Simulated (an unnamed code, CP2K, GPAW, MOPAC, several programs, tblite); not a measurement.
## Many methods on one cell: CaHI (P4/nmm)

A 6-atom cell of CaHI started from a crystallographic database with hydrogen sites as listed, relaxed with r2SCAN+rVV10 in the unnamed code, was computed with several methods. Space group P4/nmm (No. 129), tetragonal; conventional cell a = 4.002 Å, c = 8.764 Å, 23.40 Å³ an atom. Around Ca lie 4 H at 2.34 Å and 4 I at 3.24 Å; around H lie 4 Ca at 2.34 Å and 4 I at 3.43 Å; around I lie 4 Ca at 3.24 Å and 4 H at 3.43 Å. (Simulation; spin polarisation is off.)

```cif
data_structure
_symmetry_space_group_name_H-M 'P4/nmm:1'
_symmetry_Int_Tables_number 129
_cell_length_a 4.0024
_cell_length_b 4.0024
_cell_length_c 8.7645
_cell_angle_alpha 90.000
_cell_angle_beta 90.000
_cell_angle_gamma 90.000
_cell_volume 140.40
loop_
_atom_site_label
_atom_site_type_symbol
_atom_site_symmetry_multiplicity
_atom_site_Wyckoff_symbol
_atom_site_fract_x
_atom_site_fract_y
_atom_site_fract_z
_atom_site_occupancy
Ca1 Ca 2 c 0.00000 0.50000 0.13836 1
H1 H 2 a 0.00000 0.00000 0.00000 1
I1 I 2 c 0.00000 0.50000 0.68229 1
```

Gaps and times are for a single point on this cell; volume and bulk modulus come from each method's own relaxation or energy curve at fixed shape, which is too stiff where a cell has free coordinates or axes. Times are rough, from shared hosts (Arm Neoverse V1), and each method has its own mesh and cell size. A double dagger marks a value from a curve with shape and coordinates held. PM6 (MOPAC), PM7 (MOPAC), GFN1-xTB (tblite) treat a cluster of cells at its zone centre, which samples few k points: where these miss a band edge, the gap comes out too large for that reason alone. Gaps from k meshes are read at a limited set of points (mesh, symmetry points, PBE's band edges), so each method's own least gap may be somewhat smaller. xTB and the PM methods were fitted mostly to molecules, and can miss a solid's gap by electronvolts. Minimal bases can be far off for gaps. Curves at held shape can't give the bulk modulus of a layered or molecular crystal, so none is listed. GLLB-SC's gap includes the derivative discontinuity. d marks a direct gap, i an indirect one (no mark: not told apart), a dash a value that wasn't computed or didn't pass its checks.

```tsv
method	kind	gap (eV)	own volume (Å³/atom)	bulk modulus (GPa)	atoms computed	processor time
light PBE (260 eV, its own mesh)	light plane-wave	3.11 i	–	–	6	1.8 s
PM7 (MOPAC)	semi-empirical	8.22	–	–	54	–
GFN1-xTB (tblite)	tight binding	4.34	21.50‡	–	54	–
PM6 (MOPAC)	semi-empirical	6.06	–	–	54	–
PBE/SZV (CP2K)	small basis	1.13 i	–	–	6	–
PBE	semilocal	3.16 i	–	–	6	11 s
PBE/DZVP (CP2K)	small basis	3.11 i	24.02‡	–	6	–
r2SCAN	semilocal	3.66 i	–	–	6	23 s
GLLB-SC (GPAW)	model potential	5.61	–	–	6	–
```

Against r2SCAN (3.66 eV) the nearest gap at the points sampled is that of PBE (-0.50 eV) and the farthest that of PM7 (MOPAC) (+4.56 eV). r2SCAN is only a yardstick of convenience: semilocal gaps usually lie below measured ones, which GLLB-SC and hybrids aim to mend.

Runs without a result: GFN2-xTB (tblite) (single point).

Spin-orbit coupling is left out, which matters wherever the heavy atoms make up the band edges.
